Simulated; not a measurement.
# Te2W: properties of a relaxed candidate, part 2 of 3

The task, for Te2W: see whether it has a gap, which orbitals make up the states near it and how charge is shared, tighten the relaxation and compute its phonons.

DFT PBE, scalar-relativistic, plane waves, PAW. Earlier steps stand in the parts before.

**4. Tight relaxation for the response runs, on the response runs' mesh and smearing**

Contents of input.yaml:

```yaml
crystal:
  lattice:
    - [3.5581569231, -2.9e-09, 0.0]
    - [-1.7790784591, 3.0814542875, 0.0]
    - [0.0, 0.0, 17.3713568448]
  atoms:
    - { symbol: Te, position: [0.3333333333, 0.6666666667, 0.8955827715] }
    - { symbol: Te, position: [0.3333333333, 0.6666666667, 0.1044172285] }
    - { symbol: W, position: [0.0, 0.0, 0.0] }
basis:
  ecutwfc: 420
kpoints:
  mp_grid: { grid: [12, 12, 2] }
hamiltonian:
  xc: pbe
scf:
  occupations: { method: fixed }
output:
  forces: true
  stress: true
  eigenvalues: true
relax:
  adjacent_minimum: "off"
  f_tol: 0.001
  max_steps: 60
  cell: { stress_tol: 0.01 }
```

Started as:

```sh
> dft run input.yaml --threads 1 --pin off --max-ram 2560MiB --backend cpu --events-out ev --progress --plain --runs-dir out
```

What it wrote (excerpt; [...] marks lines left out):

```text
Warning: RAYON_NUM_THREADS=1 ignored (pool sized by the plan → 1); use --threads N
[...]
Pseudopotentials: kind: paw
Pseudopotential: Te, paw, valence charge 16, recommended cutoff 420 eV (normal), Te.paw
Pseudopotential: W, paw, valence charge 14, recommended cutoff 420 eV (normal), W.paw
Functional definition: PBE
[...]
Crystal: 3 atoms, lattice volume = 190.465 Å³
[...]
  F+E_penalty+E_count = -24344.93372631 eV   max|allowed force component| = 6.228e-4 eV/Å   (the final SCF, on the basis selected at the relaxed cell)
  cell:  # Å, volume = 190.4647 Å³
    - [3.558156923096494, -2.8645082212309022e-9, 0.0]
    - [-1.7790784590675102, 3.0814542874852906, 0.0]
    - [0.0, 0.0, 17.3713568448]
  atoms:
    - { symbol: Te, position: [0.33333333333333326, 0.6666666666666665, 0.8955827715] }
    - { symbol: Te, position: [0.33333333333333326, 0.6666666666666665, 0.1044172285] }
    - { symbol: W, position: [0.0, -2.8783559898885975e-17, 0.0] }
```

Run time: 21 s. Hardware: 1 thread of Intel Xeon 6975P-C (Granite Rapids), shared host; peak memory 0.53 GiB.

Relaxation path:

| step | E - E(step 1) (eV/cell) | largest force component (eV/Å) | pressure (GPa) | volume (Å³) |
| --- | --- | --- | --- | --- |
| 1 | 0.0000 | 0.0006 | 0.00 | 190.46 |
| 2 | 0.0000 | 0.0006 | 0.00 | 190.46 |

Step 1 is the start. Step 2 repeats the geometry before it on a plane-wave basis chosen anew for that cell, so its energy need not be comparable with the rows above.

|  | before | after | change |
| --- | --- | --- | --- |
| a (Å) | 3.558 | 3.558 | 0.0 % |
| b (Å) | 3.558 | 3.558 | 0.0 % |
| c (Å) | 17.371 | 17.371 | 0.0 % |
| volume (Å³/atom) | 63.49 | 63.49 | 0.0 % |
| shortest distance (Å) | 2.740 | 2.740 | 0.0 % |
| space group (0.01 Å) | P-6m2 | P-6m2 | same |

The run keeps the 12 symmetry operations of the start, so it could not have lowered the symmetry.

**5. Changed: mp_grid.shift [0.5, 0.5, 0.5], eigensolver.kind davidson**

input.yaml, as its differences from that of step 4:

```diff
@@ -12,3 +12,3 @@
 kpoints:
-  mp_grid: { grid: [12, 12, 2] }
+  mp_grid: { grid: [12, 12, 2], shift: [0.5, 0.5, 0.5] }
 hamiltonian:
@@ -17,6 +17,7 @@
   occupations: { method: fixed }
+  eigensolver: { kind: davidson }
 output:
   forces: true
+  eigenvalues: true
   stress: true
-  eigenvalues: true
 relax:
```

Started as:

```sh
> dft run input.yaml --threads 1 --pin off --max-ram 2560MiB --backend cpu --events-out ev --progress --plain --runs-dir out
```

What it wrote:

```text
Warning: crystal.symmetry: narrowed to the stabiliser of the k-point mesh — unitary ops 12 → 4; excluded 8 operations that carry a point of the 12×12×2 mesh (shift [0.5, 0.5, 0.5]) off the mesh (the run samples exactly the mesh kpoints.mp_grid names, as under crystal.symmetry.detect: false, and its converged state has the mesh's symmetry, not the crystal's; ε∞, the Born charges and the force constants of a linear response (`dielectric:` by the response, `phonons.method: dfpt`) are averaged over those of the crystal's operations that the state keeps within a tolerance, where `mesh_tensors`, `unaveraged_element` or `gamma_mean_max_change_ev_ang2` stands beside them; a row that `dielectric.field_direction` solves alone is averaged likewise, with nothing beside; a Γ-centred mesh of equal divisions is mapped onto itself by every operation and keeps the whole group, as does a half-shifted one under kpoints.further_shifts: images)
Warning: RAYON_NUM_THREADS=1 ignored (pool sized by the plan → 1); use --threads N
Engine: dft, x86_64-unknown-linux-gnu
Pseudopotentials: kind: paw
Pseudopotential: Te, paw, valence charge 16, recommended cutoff 420 eV (normal), Te.paw
Pseudopotential: W, paw, valence charge 14, recommended cutoff 420 eV (normal), W.paw
Functional definition: PBE
  parameter kappa = 0.804
  parameter beta = 0.06672455060314922
  exchange = pbe_x(kappa = kappa, mu = beta*pi^2/3)
  correlation = pbe_c(beta = beta)
davidson cushion auto → on  (no smearing: the cushion is to keep the highest requested band from converging to the state above it; pin scf.eigensolver.cushion to override)
Crystal: 3 atoms, lattice volume = 190.465 Å³
Basis set: ecut = 420 eV, 3665 PW (Γ), exchange–correlation on 48×48×240 points (8 copies of the dense FFT grid, shifted against one another)
Bands: 28, of which v1, the nominal top of the filled ones, is band 23 counted from 1 (22 counted from 0)
Symmetry: 4 space group operations
k-points: 42 of 288 (time reversal used)
Non-local potential: Te, projectors of the file, l = 0: 2, l = 1: 2, l = 2: 2, l = 3: 2
Non-local potential: W, projectors of the file, l = 0: 3, l = 1: 2, l = 2: 2, l = 3: 1
PAW form: soft (Blöchl's): semilocal exchange-correlation on the pseudo side does not see the compensation charge
PAW one-centre angular grid: Te, 590 points (default); XC on 64 Gauss nodes
PAW one-centre angular grid: W, 590 points (default); XC on 64 Gauss nodes
Initial density: superposition of atomic densities (neutral atoms: chi_scale 0, normalization atom), corrected by the library's trained network
Initial wavefunctions: pseudopotential atomic-orbital guess
Functional: x = pbe(κ = 0.804, μ = 0.2195149727645171), c = pbe(β = 0.06672455060314922)
SCF iter   1: F=—  HF=-24344.923813 eV  |F-HF|=—  |Δ(HF+E_count)|=         —  Δρ=2.80e-3  dr2=6.99e-3  ethr=1.77e-3  ⟨swp⟩=10.1  Hψ=5077  notcnv=0
preconditioner: auto → Resta (q_TF=auto, 2.153 Å⁻¹)  ε∞=3.3  [insulator: Δε(μ)=1.218 eV  Ē_g=7.466 eV  n_scr=28 (ndim 8)  ℏωp=11.4 eV  f_vac=0.578  ε∞_Penn≈3.3  vacuum switching on, ρ_ref=4.0e-3 e/Å³]
SCF iter   2: F=—  HF=-24344.931062 eV  |F-HF|=—  |Δ(HF+E_count)|=   7.25e-3  Δρ=1.54e-3  dr2=2.19e-3  ethr=1.52e-5  ⟨swp⟩=5.3  Hψ=3619  notcnv=0  defer=12
iter 3 solved again at ethr=3.79e-7 eV; its pass at ethr=4.76e-6 eV (dr2=1.74e-4 eV) is discarded
SCF iter   3: F=—  HF=-24344.933735 eV  |F-HF|=—  |Δ(HF+E_count)|=   2.67e-3  Δρ=2.08e-4  dr2=1.76e-4  ethr=3.79e-7  ⟨swp⟩=2.6  Hψ=5891  notcnv=0  defer=17
SCF iter   4: F=—  HF=-24344.933744 eV  |F-HF|=—  |Δ(HF+E_count)|=   9.63e-6  Δρ=1.37e-4  dr2=1.21e-4  ethr=3.79e-7  ⟨swp⟩=3.9  Hψ=2996  notcnv=0  defer=15
SCF iter   5: F=—  HF=-24344.933736 eV  |F-HF|=—  |Δ(HF+E_count)|=   8.56e-6  Δρ=4.75e-5  dr2=9.21e-6  ethr=2.63e-7  ⟨swp⟩=3.4  Hψ=2716  notcnv=0
SCF iter   6: F=—  HF=-24344.933756 eV  |F-HF|=—  |Δ(HF+E_count)|=   2.00e-5  Δρ=1.89e-5  dr2=1.08e-6  ethr=2.00e-8  ⟨swp⟩=3.8  Hψ=3097  notcnv=0  defer=10
iter 7 did not close the SCF: its close was put off until two iterations running show no level that it waits for move by more than its bar (scf_convergence_deferred on its scf_iter line)
SCF iter   7: F=-24344.933756 eV  HF=-24344.933756 eV  |F-HF|=3.32e-9  |Δ(HF+E_count)|=   4.30e-7  Δρ=5.86e-6  dr2=7.22e-8  ethr=2.34e-9  ⟨swp⟩=4.0  Hψ=3581  notcnv=0  defer=18
SCF iter   8: F=-24344.933756 eV  HF=-24344.933756 eV  |F-HF|=1.46e-9  |Δ(HF+E_count)|=   1.88e-8  Δρ=2.04e-6  dr2=8.04e-9  ethr=1.57e-10  ⟨swp⟩=4.4  Hψ=3602  notcnv=0  defer=19
SCF 1 converged in 8 iterations: F = -24344.933756 eV  dr2 = 8.04e-9
  Residual-converged pass: ⟨swp⟩=3.0  Hψ=2666  notcnv=0  max |occ|·‖R‖ = 6.6e-6 eV (tolerance 6.7e-6 eV)  dr2=7.94e-9  dr2_onsite=1.96e-9  max |Δocc| = 0.0e0
relax step   1: F+E_penalty+E_count = -24344.93375641 eV  Δ(F+E_penalty+E_count) = +0.000e0 eV  max|allowed force component| = 7.310e-4 eV/Å  Δτ_max = 0.0000 Å  P = -0.001 GPa  Ω = 190.465 Å³  (8 SCF iters, dr2 threshold 1.00e-7 eV, accepted)
Initial density: handed on by an earlier stage of this run
Initial wavefunctions: pseudopotential atomic-orbital guess (no wavefunctions were taken with the density)
iter 1 solved again at ethr=8.74e-6 eV; its pass at ethr=1.00e-1 eV (dr2=4.02e-3 eV) is discarded
SCF iter   1: F=—  HF=-24344.933731 eV  |F-HF|=—  |Δ(HF+E_count)|=         —  Δρ=4.88e-6  dr2=5.33e-8  ethr=8.74e-6  ⟨swp⟩=9.5  Hψ=9976  notcnv=0  reapply=17
eigensolver tolerance schedule: the retry pair's looser diagonalisation over-reported the residual by 75373.77 of it (diagonalisation noise at an unbounded share of the residual, at the tolerance the schedule requests for it); recorded, not acted on — ethr = c·dr2/N_el stays at c = 1.0e-1
preconditioner: auto → Resta (q_TF=auto, 2.153 Å⁻¹)  ε∞=3.3  [insulator: Δε(μ)=1.205 eV  Ē_g=7.463 eV  n_scr=28 (ndim 8)  ℏωp=11.4 eV  f_vac=0.577  ε∞_Penn≈3.3  vacuum switching on, ρ_ref=4.0e-3 e/Å³]
SCF iter   2: F=—  HF=-24344.933756 eV  |F-HF|=—  |Δ(HF+E_count)|=   2.58e-5  Δρ=4.02e-6  dr2=4.68e-8  ethr=1.16e-10  ⟨swp⟩=7.5  Hψ=6995  notcnv=0
SCF iter   3: F=—  HF=-24344.933756 eV  |F-HF|=—  |Δ(HF+E_count)|=   7.71e-9  Δρ=2.72e-6  dr2=1.14e-8  ethr=1.02e-10  ⟨swp⟩=2.7  Hψ=2632  notcnv=0
SCF iter   4: F=—  HF=-24344.933756 eV  |F-HF|=—  |Δ(HF+E_count)|=  8.62e-10  Δρ=1.33e-6  dr2=6.28e-9  ethr=2.48e-11  ⟨swp⟩=3.5  Hψ=3023  notcnv=0  defer=17
iter 5 solved again at ethr=1.00e-12 eV; its pass at ethr=1.37e-11 eV (dr2=1.36e-10 eV) is discarded
SCF iter   5: F=—  HF=-24344.933756 eV  |F-HF|=—  |Δ(HF+E_count)|=  4.66e-10  Δρ=2.04e-7  dr2=1.92e-10  ethr=1.23e-12 (applied; sched 1.00e-12)  ⟨swp⟩=3.4  Hψ=5860  notcnv=0
eigensolver tolerance schedule calibrated: the retry pair's looser diagonalisation under-reported the residual by θ = 0.29 (0.26/decade); ethr = c·dr2/N_el runs at the constant in force after the calibration composes with the one it found (an armed cap, an earlier calibration), c = 1.5e-2
SCF iter   6: F=—  HF=-24344.933756 eV  |F-HF|=—  |Δ(HF+E_count)|=  1.09e-10  Δρ=2.43e-7  dr2=8.75e-11  ethr=1.13e-12 (applied; sched 1.00e-12)  ⟨swp⟩=4.6  Hψ=2813  notcnv=0
SCF iter   7: F=—  HF=-24344.933756 eV  |F-HF|=—  |Δ(HF+E_count)|=  1.09e-11  Δρ=1.21e-7  dr2=2.64e-11  ethr=1.07e-12 (applied; sched 1.00e-12)  ⟨swp⟩=3.1  Hψ=2697  notcnv=0
SCF iter   8: F=—  HF=-24344.933756 eV  |F-HF|=—  |Δ(HF+E_count)|=  1.09e-11  Δρ=7.12e-8  dr2=7.23e-12  ethr=1.15e-12 (applied; sched 1.00e-12)  ⟨swp⟩=4.0  Hψ=2812  notcnv=0
SCF iter   9: F=—  HF=-24344.933756 eV  |F-HF|=—  |Δ(HF+E_count)|=  1.46e-11  Δρ=4.17e-8  dr2=2.77e-12  ethr=1.08e-12 (applied; sched 1.00e-12)  ⟨swp⟩=3.4  Hψ=2735  notcnv=0
SCF iter  10: F=-24344.933756 eV  HF=-24344.933756 eV  |F-HF|=0.00e0  |Δ(HF+E_count)|=  1.46e-11  Δρ=2.82e-9  dr2=2.15e-14  ethr=1.07e-12 (applied; sched 1.00e-12)  ⟨swp⟩=3.0  Hψ=2687  notcnv=0
SCF 2 converged in 10 iterations: F = -24344.933756 eV  dr2 = 2.15e-14
  Residual-converged pass: ⟨swp⟩=5.0  Hψ=4061  notcnv=0  max |occ|·‖R‖ = 9.7e-9 eV (tolerance 1.0e-8 eV)  dr2=8.87e-15  dr2_onsite=1.17e-14  max |Δocc| = 0.0e0
relax step   2: F+E_penalty+E_count = -24344.93375642 eV  Δ(F+E_penalty+E_count) = -3.576e-9 eV  max|allowed force component| = 7.637e-4 eV/Å  Δτ_max = 0.0000 Å  P = -0.001 GPa  Ω = 190.465 Å³  stress off target by 2.45e-3 GPa  SCF on the basis re-selected at this cell (its energy is not comparable with the rows above)  (10 SCF iters)
basis re-selected at this cell: Δ(F+E_penalty+E_count) = -3.576e-9 eV, ΔP = -0.000 GPa vs the last step (what re-selecting the basis moved, of the pressure what is left beyond the Pulay correction that the steps carried, after the strain that the cell walked since its last selection, with what the two solves' SCF thresholds leave and, on support functions, any second-order correction that the steps lacked; it is no measure of the basis error at this ecutwfc). This SCF's stress stands 2.45e-3 GPa from its target on what of the cell is left free (relax.cell.stress_tol is 1.00e-2 GPa) and its largest allowed force component is 7.64e-4 eV/Å (relax.f_tol is 1.00e-3 eV/Å): within both
SCF converged after 10 iterations
Free energy (F): -24344.933756 eV
Harris-Foulkes:  -24344.933756 eV  (|F-HF|=0.00e0)
Internal energy: -24344.933756 eV  (E = F + TS)
E sigma→0 (E₀):  -24344.933756 eV
Fermi energy:    2.162760 eV
--- Per-component energies (eV) ---
  E_band       = -1088.028249
  E_kinetic    = 811.682055
  E_local      = -26420.791941  (includes V_loc(G=0)·N_el)
  E_nonlocal   = -618.346948
  E_hartree    = 13236.471416
  E_xc         = -515.120409
  E_vxc        = -446.628068  (∫ρ·V_xc dr)
  E_paw        = -17888.441398  (= ΣΔE_a)
  E_vpaw       = -886.885740  (= ΣTr[D̂ρ^β])
  E_aug_tail   = -0.000444  (compensation charges beyond the density's cutoff)
  E_ewald      = 7049.613912
  E_smearing   = -0.000000  (= −TS)
  E_closure    = -0.000000  (closes the sum)
  Σ components = -24344.933756   (vs F -24344.933756, Δ=0.00e0)
--- Forces (eV/Å), atoms counted from 1 ---
  atom   1  Te     0.00002493    -0.00001439     0.00076367
  atom   2  Te     0.00002493    -0.00001439    -0.00076367
  atom   3  W     -0.00004985     0.00002878    -0.00000000
  max |Σ_I F_I| component: 8.01e-10 eV/Å
--- Stress (GPa, compression-positive) ---
       -0.000754       0.000262      -0.000000
        0.000262      -0.000451       0.000000
       -0.000000       0.000000      -0.002451
  P = ⅓ Tr σ = -0.0012 GPa (-0.012 kbar)
--- Band table (eV; the first three rows and the last of 42) ---
  k-point 0: bands = ["-71.6684", "-35.9161", "-35.9056", "-35.9028", "-34.3932", "-34.3931", "-34.3841", "-34.3830", "-34.3327", "-34.3318", "-34.3230", "-34.3206", "-34.3196", "-34.3123", "-10.6845", "-9.5537", "-3.2507", "0.1397", "0.2068", "0.4677", "1.1914", "1.3345", "1.7053", "4.9784", "5.0649", "5.3456", "5.3615", "6.3027"]
  k-point 1: bands = ["-71.6679", "-35.9187", "-35.9183", "-35.9069", "-34.3908", "-34.3901", "-34.3856", "-34.3813", "-34.3330", "-34.3292", "-34.3257", "-34.3193", "-34.3171", "-34.3107", "-10.4418", "-9.3965", "-2.9743", "-0.3805", "-0.1756", "0.6523", "0.8233", "1.2892", "1.6398", "4.3271", "4.5343", "4.9349", "5.5792", "6.6033"]
  k-point 2: bands = ["-71.6672", "-35.9377", "-35.9226", "-35.9131", "-34.3880", "-34.3875", "-34.3856", "-34.3786", "-34.3335", "-34.3292", "-34.3247", "-34.3174", "-34.3136", "-34.3083", "-10.0309", "-9.1329", "-2.5383", "-1.2290", "-0.7074", "0.3748", "0.9124", "1.0112", "1.4371", "3.8431", "4.4715", "4.5033", "5.8252", "6.9991"]
  k-point 41: bands = ["-71.6656", "-35.9826", "-35.9315", "-35.9266", "-34.3944", "-34.3822", "-34.3760", "-34.3715", "-34.3361", "-34.3343", "-34.3136", "-34.3124", "-34.3059", "-34.3025", "-8.7328", "-8.3511", "-3.5879", "-2.4523", "-1.3893", "-0.2052", "0.4225", "1.2154", "1.6563", "3.9410", "4.1850", "5.3101", "5.5836", "6.1275"]
--- Relaxed structure (1 steps of the walk, 1 accepted, 1 SCFs on fresh bases) ---
  F+E_penalty+E_count = -24344.93375642 eV   max|allowed force component| = 7.637e-4 eV/Å   (the final SCF, on the basis selected at the relaxed cell)
  cell:  # Å, volume = 190.4647 Å³
    - [3.558156923096494, -2.8645082212309022e-9, 0.0]
    - [-1.7790784590675102, 3.0814542874852906, 0.0]
    - [0.0, 0.0, 17.3713568448]
  atoms:
    - { symbol: Te, position: [0.33333333333333326, 0.6666666666666665, 0.8955827715] }
    - { symbol: Te, position: [0.33333333333333326, 0.6666666666666665, 0.1044172285] }
    - { symbol: W, position: [0.0, -2.8783559898885975e-17, 0.0] }
```

It took 41 s on 1 thread of Intel Xeon 6975P-C (Granite Rapids), shared host; peak memory 0.5 GiB.

```csv
run,ending,energy change,pressure (GPa),gap (eV),force (eV/Å),cycles,time
step 4,converged,0,0.0,1.06,0.00,14,21 s
variant,converged,0.0 meV/atom,0.0,1.21,0.00,18,41 s
```

Changing the k-point mesh and solver moves the energy by 0.0 meV/atom, and the gap on the mesh goes from 1.06 to 1.21 eV. The energy is not variational in the mesh, so the sign tells nothing. The relaxations can also end on different shapes, since the mesh sets the symmetry kept. A gap read on a mesh depends on which points the mesh holds, and a coarse mesh shifts the density too. Cost: 18 SCF cycles against 14, 41 s against 21 s.

(Part 2 of 3 ends here.)
